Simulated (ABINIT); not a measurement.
Runs of ABINIT 10.8.3 (patched build) on BaS. It takes space group Fm-3m (No. 225, cubic). The conventional cell has a = 6.388 Å, b = 6.388 Å, c = 6.388 Å, α = 90.00°, β = 90.00°, γ = 90.00°. Around Ba (site symmetry m-3m) lie 6 S at 3.19 Å. S (site symmetry m-3m) is surrounded by 6 Ba at 3.19 Å. 

| task | level | potentials or basis | spin | cell | k mesh | cutoff (eV) | fine-grid cutoff | mesh quality | gap on the mesh (eV) | pressure (GPa) | V0 of scaled cells (Å³/atom) | B0 (GPa) |
| --- | --- | --- | --- | --- | --- | --- | --- | --- | --- | --- | --- | --- |
| single point | PBEsol | JTH PAW PBE v2.0 | off | as given | 3 × 3 × 3 | 544 | 1088.46 eV | coarse | 2.29 | -0.5 | - | - |
| equation of state | PBE | SG15 NC PBE v1.2 | off | as given | 7 × 7 × 7 | 816 | - | not flagged | - | - | 33.19 | 42 |
| band structure | PW91 | JTH PAW PBE v2.0 | SOC, no magnetisation | as given | 7 × 7 × 7 | 544 | 1088.46 eV | not flagged | (b) | (a) | - | - |
| band structure | RPBE | JTH PAW PBE v2.0 | off | as given | 7 × 7 × 7 | 544 | 1088.46 eV | not flagged | 2.33 | 2.9 | - | - |
| band structure | BP86 | JTH PAW PBE v2.0 | off | as given | 7 × 7 × 7 | 544 | 1088.46 eV | not flagged | 2.18 | 1.4 | - | - |
| single point | r2SCAN | JTH PAW PBE v2.0 | off | as given | 4 × 4 × 4 | 653 | 1251.72 eV | coarse | 2.47 | 1.4 | - | - |
| single point | PBE | JTH PAW PBE v2.0 | off | as given | 7 × 7 × 7 | 544 | 1088.46 eV | not flagged | 2.18 | 1.3 | - | - |
| single point | PBE | JTH PAW PBE v2.0 | off | atoms moved at random, drawn with an rms of 0.05 Å | 7 × 7 × 7 | 544 | 1088.46 eV | not flagged | 2.19 | 1.3 | - | - |
| band structure | LDA-PZ | JTH PAW LDA v2.0 | off | as given | 7 × 7 × 7 | 544 | 1088.46 eV | not flagged | (c) | -2.0 | - | - |
| equation of state | PBE | PseudoDojo NC SR PBE v0.5 standard | off | as given | 7 × 7 × 7 | 762 | - | not flagged | - | - | 33.17 | 42 |
| band structure | rPW86PBE | JTH PAW PBE v2.0 | off | as given | 7 × 7 × 7 | 544 | 1088.46 eV | not flagged | (d) | 2.8 | - | - |

Alike in all rows: smearing fermi-dirac 0.05 eV.

Task: Estimate the missing entries.

Result: (a) 1.1; (b) 2.13; (c) 1.98; (d) 2.17.

Caveats: some runs use coarse meshes; this set's barium file shifts pressures by 1.5 GPa and gaps by 0.1 eV against other sets (some runs); spin-orbit coupling is left out, which moves the levels of the heavy elements (some runs); the PAW data sets were made with another functional, which shifts forces and pressure a little (some runs); an odd mesh through Γ misses points on the zone boundary, where band edges often lie (some runs); pressures at fixed basis lie under the slope of the energies (some runs).

A k mesh can miss the band edges, and rows without SOC leave out spin-orbit coupling on Ba.

Timing: 11 timed runs behind this (inputs of 2 atoms) needed 9.5 s to 4.8 min of wall time each (median 70 s), on one thread of Arm Neoverse V1. For example: PBEsol single point, 9.5 s; LDA-PZ band structure, 55 s; PBE single point (2 runs), 16 s to 1.8 min each; BP86 band structure, 70 s; rPW86PBE band structure, 94 s; PBE equation of state (2 runs), 4.1 to 4.8 min each. Launch command: `abinit run.abi > log 2>&1`. Each time covers all that its run computed. The hosts were shared, so the times are rough.
